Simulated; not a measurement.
# VBiPbO5: ¹⁷O NMR of the central transition

Cell: a computed structure from the Materials Project (it need not be an observed phase), taken as it stands.

Space group C2/m (No. 12); a = 13.4238, b = 5.6557, c = 7.2837 Å, β = 111.46°.

```
site  Wyckoff  site symmetry       x       y       z
   V       4i              m  0.8343  0.0000  0.3520
  Bi       4i              m  0.4871  0.0000  0.7497
  Pb       4i              m  0.8423  0.0000  0.8875
  O7       4g              2  0.5000  0.2369  0.0000
  O9       4i              m  0.3044  0.0000  0.7141
 O11       8j              1  0.6344  0.7494  0.7594
 O13       4i              m  0.1002  0.0000  0.3932
```

One atom of each set is listed; the run and its k-mesh use a cell of 16 atoms with edges of 7.28, 7.28, 7.28 Å.

Computed with an electronic-structure code: DFT, PBE, plane waves and PAW, scalar-relativistic, 420 eV cutoff, Γ-centred 4×4×3 k-points, Fermi–Dirac smearing 0.02 eV.

¹⁷O has I = 5/2 and Q = -25.58 mb (Pyykkö 2018); at 23.5 T its Larmor frequency is ν₀ = 135.7 MHz. Only the quadrupole interaction is simulated: positions count from each site's isotropic chemical shift, and J coupling is left out, as are shift anisotropy and dipolar coupling, which fast spinning averages.

Simulated pattern of one O site (fast magic-angle spinning, Gaussian broadening 0.03 kHz):

| offset (kHz) | height |
| --- | --- |
| -0.9388 | 0 |
| -0.9135 | 0 |
| -0.8883 | 4 |
| -0.8631 | 8 |
| -0.8378 | 8 |
| -0.8126 | 8 |
| -0.7873 | 10 |
| -0.7621 | 18 |
| -0.7368 | 22 |
| -0.7116 | 23 |
| -0.6864 | 24 |
| -0.6611 | 25 |
| -0.6359 | 26 |
| -0.6106 | 28 |
| -0.5854 | 30 |
| -0.5601 | 32 |
| -0.5349 | 35 |
| -0.5097 | 44 |
| -0.4844 | 83 |
| -0.4592 | 100 |
| -0.4339 | 80 |
| -0.4087 | 73 |
| -0.3834 | 74 |
| -0.3582 | 82 |
| -0.3330 | 89 |
| -0.3077 | 73 |
| -0.2825 | 61 |
| -0.2572 | 54 |
| -0.2320 | 49 |
| -0.2068 | 46 |
| -0.1815 | 43 |
| -0.1563 | 40 |
| -0.1310 | 38 |
| -0.1058 | 36 |
| -0.0805 | 35 |
| -0.0553 | 33 |
| -0.0301 | 29 |
| -0.0048 | 10 |
| 0.0204 | 0 |
| 0.0457 | 0 |

**Question.** Which |C_Q| and η does the pattern imply?

**Answer.** The pattern spans 0.877 kHz before broadening and its centre of gravity is at -0.382 kHz, which fixes P_Q; the places of the horns and steps fix η. That gives P_Q = 2.94 MHz, |C_Q| = 2.73 MHz and η = 0.69, the values that the calculation gives site O7 (2 Bi at 2.22 Å, 2 Pb at 2.47 Å). The other sites have |C_Q| = 2.22, 1.86, 1.18 MHz. The sign of C_Q can't be read from the pattern.

The largest force is 0.8 eV/Å, so the atoms aren't at the calculated equilibrium and relaxing them would move these values. Without spin–orbit coupling the gradients at and beside Bi and Pb can be off by some per cent, at some sites by more.

The run behind this (16 atoms in its input) took 44 s on one thread of Arm Neoverse V1. Launch command: `dft run input.yaml --threads 1 --pin off --max-ram 2560MiB --backend cpu --events-out ev --progress --plain --runs-dir out`. The host was shared, so the time is rough. The program was a development build.
